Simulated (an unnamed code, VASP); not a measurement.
This is a calculation of MgSe for the unnamed code.

Contents of input.yaml:

```yaml
crystal:
  lattice:
    - [0.0, 2.7255, 2.7255]
    - [2.7255, 0.0, 2.7255]
    - [2.7255, 2.7255, 0.0]
  atoms:
    - { symbol: Se, position: [0.5, 0.5, 0.5] }
    - { symbol: Mg, position: [0.0, 0.0, 0.0] }
kpoints:
  mp_grid: { grid: [5, 5, 5] }
scf:
  occupations: { method: fermi_dirac, width: 0.02 }
hamiltonian:
  xc: pbe
  pseudopotentials: { kind: all_electron, lapw: { basis_error: 0.002 } }
output:
  forces: true
  stress: true
  eigenvalues: true
```

Potentials or basis: all-electron LAPW, scalar-relativistic.

The run is started by

```bash
$ dft run input.yaml --threads 1 --pin off --max-ram 2560MiB --backend cpu --events-out ev --progress --plain --runs-dir out
```

Task: Set up the same calculation for VASP 6.6.1. Potentials there: VASP PAW PBE potentials, release 64 (Se, Mg).

Result: As run (the cutoff follows the program's own potentials):

File INCAR:

```
SYSTEM = MgSe
PREC     = Accurate       ! precision mode
ENCUT    = 520            ! plane-wave cutoff, eV
EDIFF    = 1E-7           ! SCF threshold, eV
ISMEAR   = -1             ! smearing method
SIGMA    = 0.02           ! smearing width, eV
LREAL    = .FALSE.        ! projectors in reciprocal space
LASPH    = .TRUE.         ! aspherical terms in the spheres
NELM     = 100            ! most SCF steps
ALGO     = Normal         ! electronic algorithm
ISIF     = 2              ! what is computed and relaxed
LWAVE    = .FALSE.        ! write WAVECAR
LCHARG   = .FALSE.        ! write CHGCAR
GGA      = PE             ! functional
NBANDS   = 11             ! bands
```

Contents of KPOINTS:

```
regular mesh
0
G
  5 5 5
  0 0 0
```

POSCAR

```
MgSe
1.0
    0.0000000000      2.7255000000      2.7255000000
    2.7255000000      0.0000000000      2.7255000000
    2.7255000000      2.7255000000      0.0000000000
Se Mg
1 1
Direct
    0.5000000000      0.5000000000      0.5000000000
    0.0000000000      0.0000000000      0.0000000000
```

Potentials or basis: VASP PAW PBE potentials, release 64 (Se, Mg).

Run with:

```sh
$ cat potpaw_PBE.64/Se/POTCAR potpaw_PBE.64/Mg/POTCAR > POTCAR
$ mpirun -np 1 vasp_std > vasp.out
```

Both were run:

|  | VASP | unnamed code | unnamed code less VASP |
| --- | --- | --- | --- |
| gap on the k mesh at the Fermi level (eV) | 2.20 | 2.22 | +0.018 |
| least direct gap on the mesh (eV) | 2.59 | 2.60 | +0.007 |
| pressure (GPa) | 2.0 | 2.1 | +0.12 |

The unnamed code ran all-electron here, so the differences hold the error of VASP's frozen core and of both bases.

Caveats: an odd mesh through Γ misses points on the zone boundary, where band edges often lie.

Time and hardware:

- unnamed code: 1.7 s of wall time on 1 thread of an Intel Xeon 6975P-C (Granite Rapids), started by `dft run input.yaml --threads 1 --pin off --max-ram 2560MiB --backend cpu --events-out ev --progress --plain --runs-dir out`.

Each time is that of a single run on a host shared with other jobs, which can slow it. A time includes anything else that the run computed. The unnamed code was a development build.
